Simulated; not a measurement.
## Electric field gradients in NbRh

All numbers below come from DFT PBEsol, scalar-relativistic, plane waves, PAW. Cutoff 420 eV, 14×14×12 k-points (Γ-centred), Fermi-Dirac smearing of 0.15 eV. No spin polarisation.

The cell, relaxed at this level:
```
CELL_PARAMETERS angstrom
2.82971 0.00000 0.00000
0.00000 2.82971 0.00000
0.00000 0.00000 3.83349
ATOMIC_POSITIONS crystal
Nb 0.00000 0.00000 0.00000
Rh 0.50000 0.50000 0.50000
```

In a metal these results depend on the k mesh and the smearing. Spin–orbit coupling is left out, which matters for gradients at heavy nuclei.

Question: Give V_zz (10²¹ V/m²) and the asymmetry η at each distinct site.

Answer:
```tsv
atom	V_zz	η
Nb (atom 1)	-1.84	0.00
Rh (atom 2)	3.10	0.00
```

Cost: 1 run of about 0.11 core-minutes, on Arm Neoverse V2 (shared hosts).